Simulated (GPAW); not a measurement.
# CuPd (Skaergaardite) (Pm-3m) in GPAW: equation of state

Aim: energy against volume of CuPd (Skaergaardite) in PBEsol, for its equilibrium volume and stiffness.

Everything below comes from runs of GPAW 26.7.0. Logs are shortened: lines on timing, memory, paths and dates and some standing lists are left out, and cuts for length are marked. The log counts tension as positive stress, the text compression.

## (1) The structure

It takes space group Pm-3m (No. 221, cubic). Conventional cell: a = 2.988 Å, b = 2.988 Å, c = 2.988 Å, α = 90.00°, β = 90.00°, γ = 90.00°. Pd (site symmetry m-3m) has 8 Cu at 2.59 Å as nearest neighbours. Cu (site symmetry m-3m) is surrounded by 8 Pd at 2.59 Å.

## (2) Equation of state, PBEsol

run.py

```python
from ase import Atoms
from ase.eos import EquationOfState
from ase.io import Trajectory
from ase.units import GPa
from gpaw import GPAW, PW, setup_paths

setup_paths.insert(0, '.')

atoms = Atoms(['Pd', 'Cu'],
              cell=[[2.988, 0.0, 0.0],
                    [0.0, 2.988, 0.0],
                    [0.0, 0.0, 2.988]],
              scaled_positions=[[0.5, 0.5, 0.5],
                                [0.0, 0.0, 0.0]],
              pbc=True)

traj = Trajectory('eos.traj', 'w')
volumes, energies = [], []
for x in [0.94, 0.96, 0.98, 1.0, 1.02, 1.04, 1.06]:
    a = atoms.copy()
    a.set_cell(atoms.cell * x**(1 / 3), scale_atoms=True)
    calc = GPAW(mode=PW(600),
                xc='PBEsol',
                kpts={'size': (9, 9, 9), 'gamma': True},
                occupations={'name': 'fermi-dirac', 'width': 0.05},
                nbands=26,
                convergence={'density': 1e-05, 'energy': 1e-05},
                maxiter=150,
                txt=f'eos-{x:.2f}.txt')
    a.calc = calc
    energies.append(a.get_potential_energy(force_consistent=True))
    volumes.append(a.get_volume())
    p = -a.get_stress()[:3].mean() / GPa
    calc.write(f'eos-{x:.2f}.gpw')
    traj.write(a)
    print(f'{x:.2f} {volumes[-1]:10.4f} A^3 {energies[-1]:14.6f} eV {p:9.3f} GPa', flush=True)

v0, e0, B = EquationOfState(volumes, energies, eos='birchmurnaghan').fit()
print(f'V0 = {v0:.4f} A^3, E0 = {e0:.6f} eV, B0 = {B / GPa:.2f} GPa')
```

Potentials or basis: PAW data sets generated in the run's folder for this functional, pw.

Run with:

```
gpaw-setup -f PBEsol Cu Pd
OMP_NUM_THREADS=1 python run.py
```

Output:

```text
__  _  _
 | _ |_)|_||  |
 |__||  | ||/\| - 26.7.0

Input parameters:
  mode=PW(ecut=600.0),
  convergence={'density': 1e-05, 'energy': 1e-05},
  kpts=MonkhorstPack(size=(9, 9, 9), gamma=True),
  maxiter=150,
  nbands=26,
  occupations=Occupations(name='fermi-dirac', width=0.05),
  xc=XC(name='PBEsol')

Diagonalizing LCAO Hamiltonian
Converting LCAO to pw mode
   .------.
  /|      |
 * |      |
 | |  Pd  |
 | .------.
 |/      /
 Cu-----*

Atoms  # Å, Bohr magnetons
|   | symbol |        x |        y |        z |    initial magnetic moments |
|---|--------|----------|----------|----------|-----------------------------|
| 0 |     Pd | 1.463502 | 1.463502 | 1.463502 | ( 0.0000,  0.0000,  0.0000) |
| 1 |     Cu | 0.000000 | 0.000000 | 0.000000 | ( 0.0000,  0.0000,  0.0000) |

Unit cell  # Å
| periodic |        x |        y |        z |  lengths |    angles |
|----------|----------|----------|----------|----------|-----------|
|      yes | 2.927003 | 0.000000 | 0.000000 | 2.927003 | 90.000000 |
|      yes | 0.000000 | 2.927003 | 0.000000 | 2.927003 | 90.000000 |
|      yes | 0.000000 | 0.000000 | 2.927003 | 2.927003 | 90.000000 |

Number of symmetries: 48
Symmetry operations  # r_c * U_cc + t_c -> r_c
|    | kind |            matrix            |
|----|------|------------------------------|
|  0 |  E   |  1, 0, 0,  0, 1, 0,  0, 0, 1 |
|  1 |  σ   |  1, 0, 0,  0, 1, 0,  0, 0,-1 |
|  2 |  σ   |  1, 0, 0,  0, 0, 1,  0, 1, 0 |
|  3 |  C4  |  1, 0, 0,  0, 0, 1,  0,-1, 0 |
|  4 |  C4  |  1, 0, 0,  0, 0,-1,  0, 1, 0 |
|  5 |  σ   |  1, 0, 0,  0, 0,-1,  0,-1, 0 |
|  6 |  σ   |  1, 0, 0,  0,-1, 0,  0, 0, 1 |
|  7 |  C2  |  1, 0, 0,  0,-1, 0,  0, 0,-1 |
|  8 |  σ   |  0, 1, 0,  1, 0, 0,  0, 0, 1 |
|  9 |  C2  |  0, 1, 0,  1, 0, 0,  0, 0,-1 |
| 10 |  C3  |  0, 1, 0,  0, 0, 1,  1, 0, 0 |
| 11 |  S6  |  0, 1, 0,  0, 0, 1, -1, 0, 0 |
| 12 |  S6  |  0, 1, 0,  0, 0,-1,  1, 0, 0 |
| 13 |  C3  |  0, 1, 0,  0, 0,-1, -1, 0, 0 |
| 14 |  C4  |  0, 1, 0, -1, 0, 0,  0, 0, 1 |
| 15 |  S4  |  0, 1, 0, -1, 0, 0,  0, 0,-1 |
| 16 |  C3  |  0, 0, 1,  1, 0, 0,  0, 1, 0 |
| 17 |  S6  |  0, 0, 1,  1, 0, 0,  0,-1, 0 |
| 18 |  σ   |  0, 0, 1,  0, 1, 0,  1, 0, 0 |
| 19 |  C4  |  0, 0, 1,  0, 1, 0, -1, 0, 0 |
| 20 |  C2  |  0, 0, 1,  0,-1, 0,  1, 0, 0 |
| 21 |  S4  |  0, 0, 1,  0,-1, 0, -1, 0, 0 |
| 22 |  S6  |  0, 0, 1, -1, 0, 0,  0, 1, 0 |
| 23 |  C3  |  0, 0, 1, -1, 0, 0,  0,-1, 0 |
| 24 |  S6  |  0, 0,-1,  1, 0, 0,  0, 1, 0 |
| 25 |  C3  |  0, 0,-1,  1, 0, 0,  0,-1, 0 |
| 26 |  C4  |  0, 0,-1,  0, 1, 0,  1, 0, 0 |
| 27 |  σ   |  0, 0,-1,  0, 1, 0, -1, 0, 0 |
| 28 |  S4  |  0, 0,-1,  0,-1, 0,  1, 0, 0 |
| 29 |  C2  |  0, 0,-1,  0,-1, 0, -1, 0, 0 |
| 30 |  C3  |  0, 0,-1, -1, 0, 0,  0, 1, 0 |
| 31 |  S6  |  0, 0,-1, -1, 0, 0,  0,-1, 0 |
| 32 |  C4  |  0,-1, 0,  1, 0, 0,  0, 0, 1 |
| 33 |  S4  |  0,-1, 0,  1, 0, 0,  0, 0,-1 |
| 34 |  S6  |  0,-1, 0,  0, 0, 1,  1, 0, 0 |
| 35 |  C3  |  0,-1, 0,  0, 0, 1, -1, 0, 0 |
| 36 |  C3  |  0,-1, 0,  0, 0,-1,  1, 0, 0 |
| 37 |  S6  |  0,-1, 0,  0, 0,-1, -1, 0, 0 |
| 38 |  σ   |  0,-1, 0, -1, 0, 0,  0, 0, 1 |
| 39 |  C2  |  0,-1, 0, -1, 0, 0,  0, 0,-1 |
| 40 |  σ   | -1, 0, 0,  0, 1, 0,  0, 0, 1 |
| 41 |  C2  | -1, 0, 0,  0, 1, 0,  0, 0,-1 |
| 42 |  C2  | -1, 0, 0,  0, 0, 1,  0, 1, 0 |
| 43 |  S4  | -1, 0, 0,  0, 0, 1,  0,-1, 0 |
| 44 |  S4  | -1, 0, 0,  0, 0,-1,  0, 1, 0 |
| 45 |  C2  | -1, 0, 0,  0, 0,-1,  0,-1, 0 |
| 46 |  C2  | -1, 0, 0,  0,-1, 0,  0, 0, 1 |
| 47 |  i   | -1, 0, 0,  0,-1, 0,  0, 0,-1 |

BZ-sampling:
  Number of BZ points: 729
  Number of IBZ points: 35

  Monkhorst-Pack size: [9, 9, 9]
  Monkhorst-Pack shift: [0, 0, 0]

K-points  # in reciprocal-cell coordinates
|     |                                coordinates |     weight |
|-----|--------------------------------------------|------------|
|   0 | (  0.00000000,   0.00000000,   0.00000000) | 0.00137174 |
|   1 | (  0.11111111,   0.00000000,   0.00000000) | 0.00823045 |
|   2 | (  0.11111111,   0.11111111,   0.00000000) | 0.01646091 |
|   3 | (  0.11111111,   0.11111111,   0.11111111) | 0.01097394 |
|   4 | (  0.22222222,   0.00000000,   0.00000000) | 0.00823045 |
|   5 | (  0.22222222,   0.11111111,   0.00000000) | 0.03292181 |
|   6 | (  0.22222222,   0.11111111,   0.11111111) | 0.03292181 |
|   7 | (  0.22222222,   0.22222222,   0.00000000) | 0.01646091 |
|   8 | (  0.22222222,   0.22222222,   0.11111111) | 0.03292181 |
|   9 | (  0.22222222,   0.22222222,   0.22222222) | 0.01097394 |
| ... |                                            |            |
|  34 | (  0.44444444,   0.44444444,   0.44444444) | 0.01097394 |

Plane wave coefficients: 861
Cutoff: 600.0 eV

Spin-components: 1 (collinear spins)
Bands:           26
Projectors:      12
Spin-degeneracy: 2
Datatype:        complex128

Parallelization:
  kpt:    1
  domain: 1
  band:   1

Density:
  Valence electrons: 27.0
  Components: 1
  Grid points: [18 18 18]
  Charge: 0.0  # |e|

Potential:
  Grid points: [18 18 18]

species:
  Pd:
    name:    Palladium
    Z:       46.0
    valence: 16
    core:    30
    charge:  0.0  # [|e|]
    compensation charges:
      type: gauss
      rc: 0.38  # [Å]
      lmax: 2
    cutoffs:
      filter: 2.38  # [Å]
      core: 2.28  # [Å]
    projectors
    | kind |    occ | energy [eV] | rcut [Å] |
    |------|--------|-------------|----------|
    |   5s |  0.000 |      -3.290 |    1.228 |
    |   4p |  6.000 |     -51.151 |    1.360 |
    |   5p |  0.000 |      -0.235 |    1.360 |
    |   4d | 10.000 |      -4.049 |    1.228 |
    |    s |        |      23.922 |    1.228 |
    |    d |        |      23.162 |    1.228 |

    Using partial waves for Pd as LCAO basis

  Cu:
    name:    Copper
    Z:       29.0
    valence: 11
    core:    18
    charge:  0.0  # [|e|]
    compensation charges:
      type: gauss
      rc: 0.33  # [Å]
      lmax: 2
    cutoffs:
      filter: 2.06  # [Å]
      core: 2.43  # [Å]
    projectors
    | kind |    occ | energy [eV] | rcut [Å] |
    |------|--------|-------------|----------|
    |   4s |  1.000 |      -4.607 |    1.164 |
    |   4p |  0.000 |      -0.637 |    1.164 |
    |   3d | 10.000 |      -5.060 |    1.058 |
    |    s |        |      22.604 |    1.164 |
    |    p |        |      26.574 |    1.164 |
    |    d |        |      22.151 |    1.058 |

    Using partial waves for Cu as LCAO basis

Reference energy: -182145.080676  # eV

eigensolver:
[... 26 lines left out ...]
convergence criteria:
- Maximum integral of absolute [dens]ity change: 1e-05 electrons / valence electron
- Maximum [total energy] change in last 3 cyles: 1e-05 eV / valence electron
- Maximum integral of absolute [eigenst]ate change: 4e-08 eV^2 / valence electron
maximum number of iterations: 150

SCF iterations
|iter     | |      energy | eigst |  dens |
|---------|-|-------------|-------|-------|
|iter:   1| |  -11.204612 | +0.00 |       |
|iter:   2| |  -10.555462 | -2.50 | -0.93 |
|iter:   3| |   -9.301202 | -1.39 | -1.00 |
|iter:   4| |   -9.062751 | -2.28 | -1.51 |
|iter:   5| |   -9.020078 | -3.43 | -1.83 |
|iter:   6| |   -9.009518 | -3.81 | -2.24 |
|iter:   7| |   -9.008103 | -4.25 | -2.47 |
|iter:   8| |   -9.008115 | -6.47 | -3.69 |
|iter:   9| |   -9.008120c| -6.66 | -3.98 |
|iter:  10| |   -9.008120c| -7.98c| -5.04c|

Converged in 10 steps
Energy contributions relative to reference atoms: (reference = -182145.080676)

Energy contributions:
  Kinetic:         -10.201955
  Coulomb:           4.148866
  Zero:             -0.095707
  External:          0.000000
  Xc:               -2.852534
  Entropy:          -0.013577
  Spinorbit:         0.000000
  ----------------------------
  Free energy:      -9.014908
  Extrapolated:     -9.008120

dipole moment: (-6.387586, -6.387586, -6.387586)  # |e|*Ang

Fermi level: 9.141
Eigenvalues  # (at kpt = [0.000, 0.000, 0.000])
| band index |      eig [eV] | occ [0-2] |
|------------|---------------|-----------|
|          0 |       -40.451 |     2.000 |
|        ... |               |           |
|          6 |         6.503 |     2.000 |
|          7 |         6.503 |     2.000 |
|          8 |         6.503 |     2.000 |
|          9 |         7.946 |     2.000 |
|         10 |         7.946 |     2.000 |
|         11 |         9.037 |     1.779 |
[... 8 lines left out ...]
|         20 |        31.978 |     0.000 |
|         21 |        31.978 |     0.000 |
|        ... |               |           |
|         25 |        39.894 |     0.000 |

No gap
No difference between direct/indirect transitions

Stress tensor  # eV/Ang^3
|         x |         y |         z |
|-----------|-----------|-----------|
| -0.053400 |  0.000000 |  0.000000 |
|  0.000000 | -0.053400 |  0.000000 |
|  0.000000 |  0.000000 | -0.053400 |

# Writing to eos-0.94.gpw (mode='')
```

It took 2.4 min on 1 thread of Arm Neoverse V1, shared host; peak memory 0.23 GiB.

What came out:

- Equilibrium volume: 13.09 Å³/atom
- Bulk modulus: 182 GPa
- Pressure derivative of the bulk modulus: 5.3

Energy against volume, from the lowest point:
```tsv
volume (Å³/atom)	energy (meV/atom)
12.538	14.19
12.805	3.56
13.072	0.00
13.339	2.68
13.605	10.80
13.872	23.72
14.139	40.87
```

Caveat: with these Cu and Au data sets, volumes or pressures lay over 1.5 % or 2 GPa off other programs in two to four cells of ten.
